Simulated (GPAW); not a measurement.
Crystal: C.

```
C
1.0
     0.00000    1.78337    1.78337
     1.78337    0.00000    1.78337
     1.78337    1.78337    0.00000
C
2
Direct
  0.75000 0.75000 0.75000
  0.50000 0.50000 0.50000
```

This isn't the form of C at room conditions, which is graphite.

* Program: GPAW 26.7.0
* Task: relaxation of cell and atoms
* Functional: PBEsol
* Dispersion: D4
* Potentials or basis: PAW data sets generated in the run's folder for this functional
* Cutoff: 800 eV
* Basis: pw
* k mesh: 13 × 13 × 13
* Occupations: fermi-dirac, width 0.05 eV
* Spin: no spin polarisation

At the start: pressure -8.2 GPa; volume 5.67 Å³/atom.

**Question.** Where does the relaxation end?

**Answer.** Over 3 steps the energy falls by 2.1 meV/atom and the volume is 5.57 Å³/atom (-1.8 %); space group Fd-3m (No. 227, to 0.05 Å).

The path:
| step | energy change (eV) | largest force (eV/Å) | pressure (GPa) | volume (Å³) |
| --- | --- | --- | --- | --- |
| 1 | 0.0000 | 0.0000 | -8.18 | 11.34 |
| 2 | -0.0027 | 0.0000 | -5.49 | 11.27 |
| 3 | -0.0043 | 0.0000 | 0.09 | 11.13 |

Final structure:
```
C
1.0
     0.00000    1.77232    1.77232
     1.77232    0.00000    1.77232
     1.77232    1.77232    0.00000
C
2
Direct
  0.75000 0.75000 0.75000
  0.50000 0.50000 0.50000
```

The cell as given is a measured one (5.67 Å³/atom); PBEsol+D4 puts the equilibrium volume -1.8 % from it, thermal expansion not counted.

Caveat: the real-space grid changes only in steps as the cell moves.

Cost: the PBEsol+D4 cell relaxation behind this (2 atoms in its input) needed 45 s on one thread of Arm Neoverse V2. The host was shared, so the time is rough.
